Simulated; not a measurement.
The system is CrAgO2.

```xyz
4
Lattice="1.4925 0.8617 6.1700 -1.4925 0.8617 6.1700 0.0000 -1.7234 6.1700" Properties=species:S:1:pos:R:3 pbc="T T T"
Ag    0.0000    0.0000    0.0000
Cr    0.0000    0.0000    9.2550
O     0.0000    0.0000   16.4387
O     0.0000    0.0000    2.0713
```

Base run:

- Program: an electronic-structure code
- Functional: r2SCAN
- Potentials or basis: all-electron LAPW, scalar-relativistic
- Cutoff: 373 eV (chosen from the basis error)
- Basis error allowed: 0.002 eV/atom
- k mesh: 10 × 10 × 10
- Occupations: fermi-dirac, width 0.05 eV
- Spin: collinear spin, ferromagnetic start
- Starting moments: [0.0, 3.0, 0.0, 0.0] μB

Its results: band gap on the k mesh 1.46 eV, indirect (least direct gap 1.93 eV); pressure 0.1 GPa; net moment 3.00 μB per cell; site moments Ag +0.02; Cr +2.70; O +0.01 μB; largest force 0.572 eV/Å.

**Question.** The run is repeated on the same cell with these changes: functional from r2SCAN to PBEsol. What comes out?

**Answer.** Band gap on the k mesh 0.51 eV, indirect (least direct gap 0.83 eV); pressure -3.4 GPa; net moment 3.00 μB per cell; site moments Ag +0.03; Cr +2.66; O +0.00 μB; largest force 0.669 eV/Å.

r2SCAN gives the wider gap, since meta-GGAs in the generalised Kohn-Sham scheme recover part of the derivative discontinuity.

Caveats: a cell with one magnetic atom can't hold antiferromagnetic order, which such compounds often take.

Wall-clock times with 4 atoms in the input: PBEsol band structure, 62 s; r2SCAN band structure, 84 s. They ran on 4 threads of Intel Xeon at 2.7 GHz. Launch command: `dft run input.yaml --threads 4 --pin off --max-ram 12288MiB --backend cpu --events-out ev --progress --plain --runs-dir out`. Each time covers all that its run computed. The hosts were shared, and the program was a development build.
